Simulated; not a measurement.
## ZrRh: how the energy converges with the cutoff

ZrRh, Pmma, a = 4.771 Å, b = 3.161 Å, c = 4.782 Å. The structure is a Materials Project entry; whether it is the stable form wasn't checked. The program: PBE, PAW, cutoff varied, Γ-centred 10×14×10 mesh on 4 atoms, Gaussian smearing 0.10 eV; no spin polarisation. Single points at one geometry, the cutoff alone changed; ΔE is the energy at zero smearing over the run at 600 eV (runs within 0.3 meV/atom of it are left out). The runs up to 350 eV lie under the cutoff recommended for these PAW datasets.

```tsv
cutoff (eV)	ΔE (meV/atom)
200	5803.90
250	833.10
300	95.20
350	8.53
420	?
```

Problem. Assume ΔE falls exponentially with the cutoff, fit y = ln ΔE against x, the cutoff in eV, to the other rows, and predict the missing value.

Solution. y = 8.666, 6.725, 4.556, 2.144. Means x = 275.0, y = 5.5228; Σ(Δx)² = 12500, ΣΔxΔy = -543.4; the slope is their ratio. y = 17.48 − 0.04347 x, a factor of ten per 53 eV. At 420 eV this gives ΔE = 0.46 meV/atom. The run gave 1.48, a ratio of 0.31. Between neighbouring rows the decay runs from a factor of ten per 48 eV to one per 92 eV, so one exponential is only a rough guide. The fast fall gives way to a slow tail, so a fit to low cutoffs promises convergence too early.

Cost: 7 of the runs behind this (PBE single point; inputs of 4 atoms) needed 7 to 25 s of wall time each (median 11 s), on 2 threads (processor not recorded). The program was a development build.
